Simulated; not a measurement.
## TaInS2: what symmetry allows forces and stress to be

```
CELL_PARAMETERS angstrom
3.24562 0.00000 0.00000
-1.62281 2.81079 0.00000
0.00000 0.00000 8.51119
ATOMIC_POSITIONS crystal
Ta 0.00000 0.00000 0.50000
In 0.66667 0.33333 0.00000
S 0.66667 0.33333 0.71593
S 0.66667 0.33333 0.28407
```

The calculation used DFT PBE, scalar-relativistic, plane waves, PAW.

Cutoff 420 eV; k points 15×15×6 on the computed 4-atom cell (Γ-centred); Gaussian smearing, width 0.10 eV; no spin polarisation.

This distorted cell has space group P-6m2, with 12 operations.

Task: Without a calculation: in which directions can each atom feel a force?

Result: A force must be left unchanged by every operation that keeps its atom in place, so it lies in the space that those operations leave fixed. Atoms that the group maps onto each other feel forces of one size.
| atom | site symmetry | operations at the site | equivalent to atom | allowed force (Cartesian) |
| --- | --- | --- | --- | --- |
| Ta1 | -6m2 | 12 | 1 | none |
| In2 | -6m2 | 12 | 2 | none |
| S3 | 3m. | 6 | 3 | along (0.00, 0.00, 1.00) |
| S4 | 3m. | 6 | 3 | along (0.00, 0.00, 1.00) |

That leaves 1 independent force component of 12. A relaxation in this cell that keeps the symmetry moves the atoms in these directions alone.

Task: And the stress tensor?

Result: It must be invariant under the point group, which leaves 2 independent components: yz, xz, xy vanish; xx = yy.

Task: Do the computed values obey this?

Result: Yes. Forces (eV/Å):
```
Ta1  0.000  0.000  0.000
In2  0.000  0.000  0.000
S3   0.000  0.000 -4.233
S4   0.000  0.000  4.233
```

Stress (GPa, compression positive, xx yy zz yz xz xy): -2.01 -2.01 -3.06 0.00 0.00 0.00. The program imposes the same operations on density, forces and stress, so this confirms the analysis and is no independent test of the calculation.

Spin–orbit coupling is left out, which can shift energies with elements as heavy as these.

Timing: the PBE single point behind this (4 atoms in its input) took 27 s of wall time on one thread (processor not recorded). The program was a development build.
